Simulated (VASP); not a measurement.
Here is a VASP 6.6.1 calculation.

The input INCAR:

```
SYSTEM = NbH2
PREC = Accurate
ENCUT = 520
EDIFF = 1E-7
ISMEAR = 0
SIGMA = 0.1
LREAL = .FALSE.
LASPH = .TRUE.
NELM = 150
ALGO = Normal
ISIF = 2
LWAVE = .FALSE.
LCHARG = .FALSE.
MAGMOM = 0 0 0 0 0 0 0 0 0
LORBIT = 11
LSORBIT = .TRUE.
GGA_COMPAT = .FALSE.
LORBMOM = .TRUE.
LMAXMIX = 4
GGA = PE
NBANDS = 28
```

Contents of KPOINTS:

```
regular mesh
0
G
  16 16 16
  0 0 0
```

File POSCAR:

```
NbH2
1.0
    0.0000000000      2.2799277583      2.2799277583
    2.2799277583      0.0000000000      2.2799277583
    2.2799277583      2.2799277583      0.0000000000
Nb H
1 2
Direct
    0.0000000000      0.0000000000      0.0000000000
    0.2500000000      0.2500000000      0.2500000000
    0.7500000000      0.7500000000      0.7500000000
```

Potentials or basis: VASP PAW PBE potentials, release 64 (Nb_sv, H).

Launch:

```bash
$ cat potpaw_PBE.64/Nb_sv/POTCAR potpaw_PBE.64/H/POTCAR > POTCAR
$ mpirun -np 1 vasp_ncl > vasp.out
```

Q: What does it give for the net moment?

A: 0.00 μB per cell.

Q: Estimate the pressure.

A: -0.4 GPa.

Moments on the atoms (μB; x, y, z):
```
Nb  0.00 0.00 0.00
H   0.00 0.00 0.00
H   0.00 0.00 0.00
```

Time and hardware: the PBE single point with spin-orbit coupling behind this (3 atoms in its input) took 95 s on one MPI rank of AMD EPYC 9R45 (Zen 5). The host was shared with other jobs, which can slow a run.
